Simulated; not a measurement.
# GaP (F-43m): projected density of states, by script

A script is to give a projected density of states; the system is GaP (F-43m).

All numbers are computed with an electronic-structure code through its Python package. Level of theory: DFT LDA, plane waves, PAW.

**The experiment to reproduce.**

From “Stacking defects in GaP nanowires: Electronic structure and optical properties”, 2018, arxiv:1810.01194, for a bulk crystal of GaP at 10 K: band gap 2.34 eV (indirect).

The results are compared with them further down.

### 1 The system

Symmetry: F-43m, No. 216, cubic system. The conventional cell has a = 5.451 Å, b = 5.451 Å, c = 5.451 Å, α = 90.00°, β = 90.00°, γ = 90.00°. Ga (site symmetry -43m) is surrounded by 4 P at 2.36 Å. P (site symmetry -43m) is surrounded by 4 Ga at 2.36 Å.

No structure file is read: the coordinates are typed or built in the script.

### 2 The script

Contents of pdos_gap.py:

```python
"""Projected density of states of GaP."""

import logging
import sys
import warnings

import dft as az
import numpy as np

logging.basicConfig(stream=sys.stdout, format="%(levelname)s %(message)s")
logger = logging.getLogger("gap")
logger.setLevel(logging.INFO)


def main() -> None:
    warnings.simplefilter("ignore", az.DeckWarning)

    crystal = (
        az.Lattice.from_parameters(3.854086, 3.854086, 3.854086, alpha=60.0, beta=60.0, gamma=60.0)
        .atom("Ga", (0.0, 0.0, 0.0))
        .atom("P", (0.25, 0.25, 0.25))
    )

    calculation = (
        crystal.calculation()
        .functional("lda")
        .kpoints(mesh=(7, 7, 7))
        .occupations(az.OccupationsMethod.FIXED)
        .scf(extra_bands=10)
        .density_of_states(projected=True, method="smearing", broadening_width=0.15, energy_step=0.1)
    )
    outcome = calculation.run(threads=1, backend="cpu")
    data = outcome.report

    dos = outcome.density_of_states()
    energy = np.asarray(dos.energies_ev) - dos.fermi_ev
    curves = {}
    for site in outcome.projected_density_of_states().sites:
        for shell in site.shells:
            weight = sum(np.sum(curve.g_bin_mean_per_ev, axis=0) for curve in shell.curves)
            name = f"{site.species} {shell.label}"
            curves[name] = curves.get(name, 0) + weight

    step = energy[1] - energy[0]
    windows = [(-6, -3), (-3, 0), (0, 4)]
    print("states by shell in windows of E - E_F (eV):", windows)
    for name, g in curves.items():
        print(f"{name:8s}", " ".join(f"{step * g[(energy >= a) & (energy < b)].sum():8.3f}" for a, b in windows))
    filled = (energy < 0) & (energy > -6)
    for name, g in curves.items():
        if g[filled].sum() * step > 0.5:
            logger.info(f"centre of {name}: {np.average(energy[filled], weights=g[filled]):.2f} eV")


if __name__ == "__main__":
    main()
```

### 3 The calls as engine input

The package turns the script's settings into the engine's input:

```yaml
crystal:
  lattice:
    a: 3.854086
    b: 3.854086
    c: 3.854086
    alpha: 60.0
    beta: 60.0
    gamma: 60.0
  atoms:
    - { symbol: Ga, position: [0.0, 0.0, 0.0] }
    - { symbol: P, position: [0.25, 0.25, 0.25] }
kpoints:
  mp_grid:
    grid: [7, 7, 7]
hamiltonian:
  xc: lda
scf:
  n_extra_bands: 10
  occupations:
    method: fixed
output:
  dos:
    de: 0.1
    method:
      smearing:
        sigma: 0.15
    projected: true
```

### 4 The run

Command:

```bash
> python pdos_gap.py
```

The program printed:

```text
states by shell in windows of E - E_F (eV): [(-6, -3), (-3, 0), (0, 4)]
Ga 4S       0.268    0.069    0.535
Ga 4P       0.428    0.872    0.755
Ga 3D       0.012    0.023    0.006
P 3S        0.142    0.043    0.333
P 3P        0.931    2.139    0.678
INFO centre of Ga 4P: -2.61 eV
INFO centre of P 3P: -2.51 eV
```

It took 2.6 s on 1 thread of Arm Neoverse V1, shared host; peak memory 0.34 GiB.

Lines on the test bed's own set-up are left out of the output.

### 5 Size and end state of the run

The report of the run holds:

| item | value |
| --- | --- |
| SCF cycles in all | 6 |
| k-points solved | 20 |
| plane waves | 749 |
| bands | 19 |
| valence electrons | 18 |
| free energy (eV) | -4433.74979 |
| Fermi level (eV) | 6.843 |
| lowest empty less highest filled level on the mesh, by band count (eV) | 1.437 |

### 6 Density of states

From dos.tsv among the run's results, states per cell in windows of 2 eV from the Fermi level (on a coarse mesh the curve is spiky, and it ends where the bands solved end):

| from | to | states |
| --- | --- | --- |
| -10 | -8 | 0.57 |
| -8 | -6 | 1.03 |
| -6 | -4 | 0.73 |
| -4 | -2 | 2.64 |
| -2 | 0 | 1.59 |
| 0 | 2 | 0.31 |
| 2 | 4 | 2.32 |
| 4 | 6 | 2.84 |
| 6 | 8 | 2.11 |

### 7 Summary of results

| quantity | value |
| --- | --- |
| free energy | -4433.7498 eV (-2216.8749 eV/atom) |
| gap on the mesh | 1.44 eV |

**Reading.** On the mesh the gap is 1.44 eV; the true edges may lie between its points. A measured gap of GaP is 2.34 eV (indirect; 10 K; quoted in “Stacking defects in GaP nanowires: Electronic structure and optical properties”, 2018, arxiv:1810.01194); the calculated 1.44 eV misses it by -38.6 %. Semilocal functionals underestimate gaps, which is the main cause of such a shortfall; excitons and temperature, left out, lower measured gaps and so can't explain it. Notes:
- Along an axis with an odd division the mesh misses the point at one half; a gap read on a finite mesh is an upper bound on this functional's gap.
- The crystal has a gap of about 1.44 eV on the mesh; any density of states at or just above the Fermi level is the tail of the broadening.
- Curves are summed over the cell's atoms. Only shells that the potentials hold have channels, so projections don't add up to the total, least of all where a shell is missing (p of most metals); heights and places of peaks move with the mesh.
- The density of states is complete only as far up as bands were computed.
- A band centre counts only the states inside the window taken.
